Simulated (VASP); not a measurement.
Here is a VASP 6.6.1 calculation.

File INCAR:

```
ALGO = Normal
EDIFF = 1E-8
ENCUT = 520
GGA = PS
ISIF = 2
ISMEAR = 0
LASPH = True
LCHARG = False
LEFG = True
LREAL = False
LWAVE = False
NELM = 80
PREC = Accurate
SIGMA = 0.02
```

The input KPOINTS:

```
k-points
0
Gamma
  5 5 5
```

File POSCAR:

```
IrO2
1.0
    4.9033745779      0.0000000000      0.0000000000
    0.0000000000      4.9033745779      0.0000000000
    0.0000000000      0.0000000000      4.9033745779
Ir O
4 8
Direct
    0.0000000000      0.0000000000      0.0000000000
    0.0000000000      0.5000000000      0.5000000000
    0.5000000000      0.0000000000      0.5000000000
    0.5000000000      0.5000000000      0.0000000000
    0.3498653600      0.3498653600      0.3498653600
    0.6501346400      0.8498653600      0.1501346400
    0.1501346400      0.6501346400      0.8498653600
    0.8498653600      0.1501346400      0.6501346400
    0.6501346400      0.6501346400      0.6501346400
    0.3498653600      0.1501346400      0.8498653600
    0.8498653600      0.3498653600      0.1501346400
    0.1501346400      0.8498653600      0.3498653600
```

Potentials or basis: VASP PAW PBE potentials, release 64 (Ir, O).

Run with:

```sh
$ cat potpaw_PBE.64/Ir/POTCAR potpaw_PBE.64/O/POTCAR > POTCAR
$ mpirun -np 1 vasp_std > vasp.out
```

Problem. What does it give for the band gap on the k mesh?

Solution. None (metal or under the smearing width).

Problem. Estimate the pressure.

Solution. -5.4 GPa.

Electric field gradients, principal values (V/Å²):
| atom | Vxx | Vyy | Vzz |
| --- | --- | --- | --- |
| 1 Ir | -22.266 | -22.266 | 44.531 |
| 2 Ir | -22.266 | -22.266 | 44.531 |
| 3 Ir | -22.266 | -22.266 | 44.531 |
| 4 Ir | -22.266 | -22.266 | 44.531 |
| 5 O | 50.358 | 50.358 | -100.717 |
| 6 O | 50.358 | 50.358 | -100.717 |
| 7 O | 50.358 | 50.358 | -100.717 |
| 8 O | 50.358 | 50.358 | -100.717 |
| 9 O | 50.358 | 50.358 | -100.717 |
| 10 O | 50.358 | 50.358 | -100.717 |
| 11 O | 50.358 | 50.358 | -100.717 |
| 12 O | 50.358 | 50.358 | -100.717 |

Caveat: the PAW data sets were made with another functional, which shifts forces and pressure a little. Spin-orbit coupling is left out, which matters for the levels of Ir.

Cost: the VASP run behind this (12 atoms in its input) took 37 s of wall time on one MPI rank of Intel Xeon 6975P-C (Granite Rapids). The host was shared with other jobs.
